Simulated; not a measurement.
Crystal: NaHg2.

```
Hg Na
1.0
     5.02900    0.00000    0.00000
    -2.51450    4.35524    0.00000
     0.00000    0.00000    3.23040
Hg Na
2 1
Direct
  0.66667 0.33333 0.50000
  0.33333 0.66667 0.50000
  0.00000 0.00000 0.00000
```

| Quantity | Value |
| --- | --- |
| Program | unnamed code |
| Task | single point |
| Functional | PBE |
| Potentials or basis | built-in PAW |
| Cutoff | 420 eV (not typed: the program's choice for these potentials) |
| k mesh | 6 × 6 × 8 |
| Occupations | fermi-dirac, width 0.05 eV |
| Spin | no spin polarisation |

On this cell: pressure 2.6 GPa; largest force under 0.003 eV/Å; band gap on the k mesh none (metal or under the smearing width).

The same run follows on a disturbed copy (atoms moved at random, drawn with an rms of 0.05 Å):

```
Hg Na
1.0
     5.02900    0.00000    0.00000
    -2.51450    4.35524    0.00000
     0.00000    0.00000    3.23040
Hg Na
2 1
Direct
  0.68341 0.34568 0.52528
  0.33739 0.66968 0.48480
  0.00156 0.01013 0.00597
```

Question: What changes?

Answer: The energy (extrapolated to zero smearing) moves by +2.6 meV/atom; pressure 2.7 GPa; largest force 0.264 eV/Å; band gap on the k mesh none (metal or under the smearing width).

Forces in eV/Å, atoms in the order of the input:
```
Hg  -0.216 -0.152  0.008
Hg   0.143  0.172 -0.005
Na   0.073 -0.020 -0.002
```

Stress tensor (GPa, compression positive):
```
 3.45  0.36 -0.03
 0.36  2.76 -0.03
-0.03 -0.03  1.96
```

Of two timed runs behind this (PBE single point; inputs of 3 atoms), the shorter took 3.4 s of wall time and the longer 14 s, on 2 threads of Intel Xeon at 2.7 GHz. Launch command: `dft run input.yaml --threads 2 --pin off --max-ram 5120MiB --backend cpu --events-out ev --progress --plain --runs-dir out`. The hosts were shared, so the times are rough. The program was a development build.
